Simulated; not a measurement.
**Convergence of CdBr$_{2}$**

```
CELL_PARAMETERS angstrom
1.97500 1.14027 6.22333
-1.97500 1.14027 6.22333
0.00000 -2.28053 6.22333
ATOMIC_POSITIONS crystal
Cd 0.00000 0.00000 0.00000
Br 0.25000 0.25000 0.25000
Br 0.75000 0.75000 0.75000
```

Atom numbers follow the list: Cd1, Br2, Br3.

The cell is COD entry 9009124, as deposited and not checked against the literature; nothing was relaxed. Its inner coordinates are ideal values, not refined ones.

The calculation used DFT, PBE, PAW with the program's default frozen-core files, scalar-relativistic.

Sampling and basis: a Γ-centred 7×7×7 k mesh, Fermi–Dirac smearing of 0.02 eV, cutoff 420 eV, no spin polarisation. One setting is then changed at a time.

```
      k mesh  free energy less the base's (meV/atom)  P (GPa)  gap on the mesh (eV)  force Br2 z (eV/Å)
7×7×7 (base)                                     0.0     3.41                 2.890              -0.228
       2×2×2                                     236     6.27                     ?              -0.226
       4×4×4                                     4.4     3.50                     ?              -0.229
       5×5×5                                     0.8     3.43                 2.883              -0.228
    10×10×10                                     0.0     3.41                 2.883              -0.228
```

Task: Give the missing entry: row "4×4×4", column "gap on the mesh (eV)".

Result: 2.909.

Task: Fill in "gap on the mesh (eV)" for the row "2×2×2".

Result: 2.854.

Timing: 5 timed runs behind this (inputs of 3 atoms) took 2.8 to 27 s of wall time each (median 3.3 s), on one thread of Intel Xeon at 2.7 GHz (where recorded). Some hosts were shared, and the program was a development build.
